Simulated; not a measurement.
## SnS under changes of volume

One of the cells (24.192 Å³/atom); the others are scaled copies at fixed shape and fractional positions:

```
Sn S
1.0
    11.20000    0.00000    0.00000
     0.00000    3.98700    0.00000
     0.00000    0.00000    4.33400
Sn S
4 4
Direct
  0.88060 0.75000 0.88020
  0.61940 0.25000 0.38020
  0.38060 0.75000 0.61980
  0.11940 0.25000 0.11980
  0.14920 0.75000 0.52070
  0.35080 0.25000 0.02070
  0.64920 0.75000 0.97930
  0.85080 0.25000 0.47930
```

```yaml
Program: an electronic-structure code
Functional: LDA
Potentials_or_basis: built-in PAW
Cutoff: "420 eV (not typed: the program's choice for these potentials)"
k_mesh: 3 × 7 × 6
Occupations: fermi-dirac, width 0.05 eV
Spin: no spin polarisation
```

```tsv
volume (Å³/atom)	energy over the lowest point (meV/atom)	pressure (GPa)	gap on the mesh (eV)	largest force (eV/Å)
22.740	2.44	1.5	0.74	0.357
23.224	0.00	0.1	0.82	0.207
23.708	?	?	?	?
24.192	7.13	-2.4	0.93	0.067
24.675	15.89	-3.4	0.98	0.191
25.159	27.64	-4.3	1.01	0.307
25.643	42.06	-5.2	1.03	0.416
```

Task: What does the run at 23.708 Å³/atom give?

Result: Energy over the lowest point 1.70 meV/atom; pressure -1.2 GPa; gap on the mesh 0.88 eV; largest force 0.089 eV/Å.

Worked out: A Birch-Murnaghan fit of order 3 (a polynomial in V^(-2/3)) to the other rows has its minimum at 23.26 Å³/atom with B0 = V·E''(V) = 66 GPa and B' = 4.3 at fixed shape and positions, which overstates the stiffness. It gives 1.70 meV/atom at 23.708 Å³/atom, against the run's 1.70, and -dE/dV = -1.2 GPa, against -1.2. A parabola through the other rows of the gap, of slope 2.87 eV per unit of ln V there, gives 0.88 eV, against the run's 0.88.

Energies are extrapolated to zero smearing.

Caveats: odd divisions of the mesh miss points on the zone boundary, where band edges often lie, so the gap on the mesh can be too wide; spin-orbit coupling is left out, which moves the levels of the heavy elements; the PAW data sets come from PBE, with cores solved anew for the run's functional, which leaves a small shift of forces and pressure.

A mesh can miss the band edges.

Timing: 7 timed runs behind this (LDA single point; inputs of 8 atoms) took 10 to 17 s of wall time each (median 12 s), on 2 threads of Arm Neoverse V1. Launch command: `dft run input.yaml --threads 2 --pin off --max-ram 5120MiB --backend cpu --events-out ev --progress --plain --runs-dir out`. The hosts were shared, so the times are rough. The program was a development build.
